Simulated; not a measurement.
# TiSi: straining the crystal, biaxial strain in the a-b plane

The task here is to estimate one member of a computed series from the others.

Program: an electronic-structure code. Level of theory: DFT PBEsol, scalar-relativistic, plane waves, PAW. These are calculated values, not measurements.

3 further runs of the same task are left out: 3 set aside as unsound or not needed.

### The structure to begin with

The structure is orthorhombic, space group Cmmm (No. 65). The conventional cell has a = 3.601 Å, b = 4.143 Å, c = 3.789 Å, α = 90.00°, β = 90.00°, γ = 90.00°. Around Ti (site symmetry mmm) lie 8 Si at 2.61 to 2.81 Å and 4 Ti at 2.74 Å. Si (site symmetry mmm) is surrounded by 8 Ti at 2.61 to 2.81 Å and 4 Si at 2.74 Å.

As a file:

```cif
data_structure
_symmetry_space_group_name_H-M 'P 1'
_symmetry_Int_Tables_number 1
_cell_length_a 3.6008
_cell_length_b 4.1429
_cell_length_c 3.7893
_cell_angle_alpha 90.000
_cell_angle_beta 90.000
_cell_angle_gamma 90.000
_cell_volume 56.53
loop_
_atom_site_label
_atom_site_type_symbol
_atom_site_fract_x
_atom_site_fract_y
_atom_site_fract_z
_atom_site_occupancy
Ti1 Ti 0.00000 0.50000 0.00000 1
Ti2 Ti 0.50000 0.00000 0.00000 1
Si1 Si 0.00000 0.00000 0.50000 1
Si2 Si 0.50000 0.50000 0.50000 1
```

Set-up of the first run:

Contents of input.yaml:

```yaml
crystal:
  lattice:
    - [3.6007917025, 0.0, 0.0]
    - [0.0, 4.142898218, 0.0]
    - [0.0, 0.0, 3.7892824942]
  atoms:
    - { symbol: Ti, position: [0.0, 0.5, 0.0] }
    - { symbol: Ti, position: [0.5, 0.0, 0.0] }
    - { symbol: Si, position: [0.0, 0.0, 0.5] }
    - { symbol: Si, position: [0.5, 0.5, 0.5] }
basis:
  ecutwfc: 420
kpoints:
  mp_grid: { grid: [14, 12, 14] }
hamiltonian:
  xc: pbesol
scf:
  occupations: { method: gaussian, width: 0.1 }
output:
  forces: true
  stress: true
  eigenvalues: true
```

On the command line:

```sh
$ dft run input.yaml --threads 2 --pin off --max-ram 5120MiB --backend cpu --events-out ev --progress --plain --runs-dir out
```

Steps of the session up to this table: Reference cell for the strains; The cell strained by -1.5 %; At +1.5 %; The cell strained by -3.0 %; The cell strained by +3.0 %.

One table of the session follows, with a row left open; its other results are not shown here.

Lengths are those of the vectors of the cell that was run; stresses in GPa:

| strain (%) | ΔE (meV/atom) | a (Å) | b (Å) | c (Å) |
| --- | --- | --- | --- | --- |
| -3.0 | 17.8 | 3.493 | 4.019 | 3.890 |
| -1.5 | ? | ? | ? | ? |
| +0.0 | 0.0 | 3.601 | 4.143 | 3.789 |
| +1.5 | 4.0 | 3.655 | 4.205 | 3.743 |
| +3.0 | 15.2 | 3.709 | 4.267 | 3.695 |

Q: Estimate the row for strain (%) = -1.5 from the others.

Worked estimate for «ΔE (meV/atom)». A straight line through the neighbours (-3.0, 17.8) and (0.0, 0.0) gives 17.8 + (0.0 − 17.8) × (-1.5 + 3.0) / (0.0 + 3.0) = 8.9; a parabola fitted to 3 rows on both sides gives 4.6.

**Answer.** ΔE (meV/atom): 4.4; a (Å): 3.547; b (Å): 4.081; c (Å): 3.838. In «ΔE (meV/atom)» the line misses by +4.5 and the parabola by +0.2.

ΔE is over the unstrained cell. Stress in GPa, positive in compression, on the Cartesian axes of the input. 

Wall time of the runs with 4 atoms in the input, where recorded: PBEsol single point, 8.1 s; PBEsol cell relaxation (4 runs), 28 to 31 s each. They ran on 2 threads of Intel Xeon 6975P-C (Granite Rapids). Each time covers all that its run computed. The hosts were shared, and the program was a development build.
